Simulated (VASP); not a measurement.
Crystal: CeBPt3.

```
Pt Ce B
1.0
     4.00433    0.00000    0.00000
     0.00000    4.00433    0.00000
     0.00000    0.00000    5.07547
Pt Ce B
3 1 1
Direct
  0.50000 0.00000 0.52090
  0.00000 0.50000 0.52090
  0.50000 0.50000 0.12010
  0.00000 0.00000 0.00000
  0.50000 0.50000 0.68000
```

Base run:

```yaml
Program: VASP 6.6.1
Functional: PBE
Potentials_or_basis: VASP PAW PBE potentials, release 64 (Pt, Ce, B)
Cutoff: 520 eV
k_mesh: 7 × 7 × 5
Occupations: gaussian, width 0.011 eV
Spin: collinear spin, ferromagnetic start
Starting_moments: "[0.0, 0.0, 0.0, 1.0, 0.0] μB"
```

Its results: pressure 3.3 GPa; net moment 0.71 μB per cell; site moments Pt +0.01, +0.00; Ce +0.62; B +0.00 μB; largest force 1.664 eV/Å.

Problem. The run is repeated on the same cell with these changes: cutoff from 520 eV to 500 eV; occupations from gaussian, width 0.011 eV to fermi-dirac, width 0.05 eV. What comes out?

Solution. Pressure 2.9 GPa; net moment 0.71 μB per cell; site moments Pt +0.01, +0.00; Ce +0.61; B +0.00 μB; largest force 1.657 eV/Å.

Caveats: the magnetic or orbital state may not be the lowest; forces of over 1 eV/Å show positions far from the minimum, so gaps and moduli don't describe the material at rest.

Wall times with 5 atoms in the input: PBE single point, 8.9 min on one MPI rank of AMD EPYC 7R13 (Zen 3); PBE band structure, 21 min on one MPI rank of Intel Xeon Platinum 8259CL (Skylake/Cascade Lake). Launch command: `mpirun -np 1 vasp_std > vasp.out`. Each time covers all that its run computed. The hosts were shared, so the times are rough.
